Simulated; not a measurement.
# GdAlGe: Al vacancy

Computed with a plane-wave PAW code (scalar-relativistic, PAW set soft_2): PBEsol, collinear spin, 420 eV cutoff, k-mesh 3×3×3.

The relaxed host crystal (no gap at this level of theory):

```yaml
crystal:
  lattice:
    - [2.02062, -5.20543, 0.00000]
    - [2.02062, 5.20543, 0.00000]
    - [0.00000, 0.00000, 5.75194]
  atoms:
    - { symbol: Al, position: [0.00000, 0.00000, 0.50000] }
    - { symbol: Al, position: [0.00000, 0.00000, 0.00000] }
    - { symbol: Gd, position: [0.68937, 0.31063, 0.25000] }
    - { symbol: Gd, position: [0.31063, 0.68937, 0.75000] }
    - { symbol: Ge, position: [0.39463, 0.60537, 0.25000] }
    - { symbol: Ge, position: [0.60537, 0.39463, 0.75000] }
```

Supercell of 24 atoms, rows of the matrix [[0,1,1],[0,1,-1],[-2,-2,0]] times the cell vectors; Al vacancy at (0.000, 0.000, 0.500) in fractions of the cell above. Atoms are relaxed at the host's cell. The cell loses 1 of its 8 Al, so this is a heavily defective crystal.

Question: How does the lattice relax around the defect?

Answer: Distances from the empty Al site (Å), by shell of the perfect crystal:

| shell | perfect crystal | relaxed, charge 0 |
| --- | --- | --- |
| 4 Ge | 2.71 | 2.65 |
| 2 Al | 2.88 | 2.87 |
| 4 Gd | 3.17 | 3.18 |
| 2 Gd | 3.54 | 3.55 |

```
charge  moment of the cell (μB)  gap of the cell on the mesh (eV)
     0                    56.26                              0.00
```

At charge 0 the unpaired electrons sit on atoms with moments (μB): 8 Gd of 6.95.

Formation energy of the neutral defect: 1.69 eV, taking atoms from and to the elements' standard states (no corrections for gases), so it belongs to those chemical potentials alone.

Relaxed cell at charge 0:

```
GdAlGe V_Al charge 0
1.0
     2.0206    5.2054    5.7519
     2.0206    5.2054   -5.7519
    -8.0825    0.0000    0.0000
Al Gd Ge
7 8 8
Direct
  0.2500 0.7500 0.5000
  0.7500 0.2500 0.0000
  0.2500 0.7500 0.0000
  0.9947 0.9973 0.9990
  0.5053 0.5027 0.0010
  0.9959 0.9963 0.4969
  0.5041 0.5037 0.5031
  0.9320 0.6811 0.1531
  0.4368 0.1867 0.1541
  0.9335 0.6874 0.6559
  0.4353 0.1870 0.6581
  0.5665 0.8126 0.3441
  0.0647 0.3130 0.3419
  0.5680 0.8189 0.8469
  0.0632 0.3133 0.8459
  0.2342 0.9807 0.3030
  0.7274 0.4739 0.3051
  0.2308 0.9798 0.8027
  0.7271 0.4749 0.7953
  0.2692 0.5202 0.1973
  0.7729 0.0251 0.2047
  0.2658 0.5193 0.6970
  0.7726 0.0261 0.6949
```

Caveats: Gd without a U keeps its half-filled shell, but its 4f levels lie too near the Fermi level; open f or d shells may hold a state above the lowest; small supercell, so energies and levels can be off by tenths of an eV; the atoms kept the symmetry of the start, so a distorted state could lie lower.

Wall times, where recorded: PBEsol single point (24 atoms), 53 s; PBEsol cell relaxation (6 atoms), 71 s; PBEsol relaxation (23 atoms), 3.9 min. They ran on 8 threads of Arm Neoverse V1. Launch command: `dft run input.yaml --threads 8 --pin off --max-ram 14336MiB --backend cpu --events-out ev --progress --plain --runs-dir out`. This isn't a like-for-like benchmark. The machines were shared, so the times are rough. The program was a development build.
